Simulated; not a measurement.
Structure: SrO₆I₂ (C2/c) from a database of computed structures, at its r2SCAN minimum. It is monoclinic, C2/c (No. 15); a = 12.012 Å, b = 8.022 Å, c = 7.947 Å, β = 127.0° in the conventional setting, 16.98 Å³ an atom. Sr is surrounded by 10 O at 2.62–3.07 Å; I is surrounded by 3 O at 1.81–1.83 Å; O is surrounded by 1 I at 1.82 Å and 1 Sr at 2.64 Å; O is surrounded by 1 I at 1.83 Å and 2 Sr at 2.66–3.07 Å; O is surrounded by 1 I at 1.81 Å and 2 Sr at 2.62–2.78 Å.

3 runs of the program on this cell differ in the functional (and in the settings that go with it). Levels are in eV from each run's valence top; v1 is the last filled band, c1 the first empty one.

Run A, mean stress -1.3 GPa (compression positive):

| point | v4 | v3 | v2 | v1 | c1 | c2 |
| --- | --- | --- | --- | --- | --- | --- |
| Γ | -0.69 | -0.41 | -0.24 | 0.00 | 5.86 | 6.03 |
| C | -0.76 | -0.63 | -0.21 | -0.16 | 5.77 | 6.15 |
| Y₂ | -0.73 | -0.62 | -0.20 | -0.16 | 5.77 | 6.15 |
| M₂ | -0.64 | -0.64 | -0.42 | -0.42 | 6.31 | 6.31 |
| D | -0.63 | -0.63 | -0.55 | -0.55 | 6.32 | 6.32 |
| A | -0.68 | -0.68 | -0.45 | -0.45 | 6.42 | 6.42 |

Run B, mean stress -1.2 GPa (compression positive):

| point | v4 | v3 | v2 | v1 | c1 | c2 |
| --- | --- | --- | --- | --- | --- | --- |
| Γ | -0.67 | -0.39 | -0.23 | 0.00 | 5.11 | 5.28 |
| C | -0.74 | -0.61 | -0.20 | -0.15 | 5.03 | 5.40 |
| Y₂ | -0.71 | -0.60 | -0.20 | -0.15 | 5.03 | 5.40 |
| M₂ | -0.62 | -0.62 | -0.41 | -0.41 | 5.55 | 5.55 |
| D | -0.62 | -0.62 | -0.53 | -0.53 | 5.57 | 5.57 |
| A | -0.67 | -0.67 | -0.44 | -0.44 | 5.67 | 5.67 |

Run C, mean stress 0.0 GPa (compression positive):

| point | v4 | v3 | v2 | v1 | c1 | c2 |
| --- | --- | --- | --- | --- | --- | --- |
| Γ | -0.46 | -0.23 | -0.17 | -0.02 | 4.21 | 4.36 |
| C | -0.54 | -0.44 | -0.20 | -0.07 | 4.15 | 4.49 |
| Y₂ | -0.51 | -0.44 | -0.20 | -0.07 | 4.15 | 4.48 |
| M₂ | -0.46 | -0.46 | -0.32 | -0.32 | 4.61 | 4.61 |
| D | -0.50 | -0.50 | -0.41 | -0.41 | 4.65 | 4.65 |
| A | -0.54 | -0.54 | -0.31 | -0.31 | 4.73 | 4.73 |

Question: Match the runs to r2SCAN, HSE06, PBE0.

Answer: A is PBE0, B is HSE06, C is r2SCAN. In order of the gap: r2SCAN 3.96, HSE06 4.84, PBE0 5.58 eV. The stress vanishes for r2SCAN, which relaxed the cell.

(Simulation; spin polarisation is off.)

Spin-orbit coupling is left out, which matters wherever the heavy atoms make up the band edges.

The stress of a hybrid is loosely converged in these runs.

The meshes of the hybrids are coarse, so their gaps aren't converged to the digits shown.

Wall times with 18 atoms in the input: PBE band structure, 7.1 s; r2SCAN single point, 8.5 s; HSE06 single point, 55 s; PBE0 single point, 56 s; r2SCAN relaxation, 58 s; PBE relaxation, 61 s. They ran on one NVIDIA H100 GPU, with 4 threads of AMD EPYC 7R13 (Zen 3). The times give a sense of scale, and aren't a controlled comparison. The hosts were shared, so the times are rough. The program was a development build.
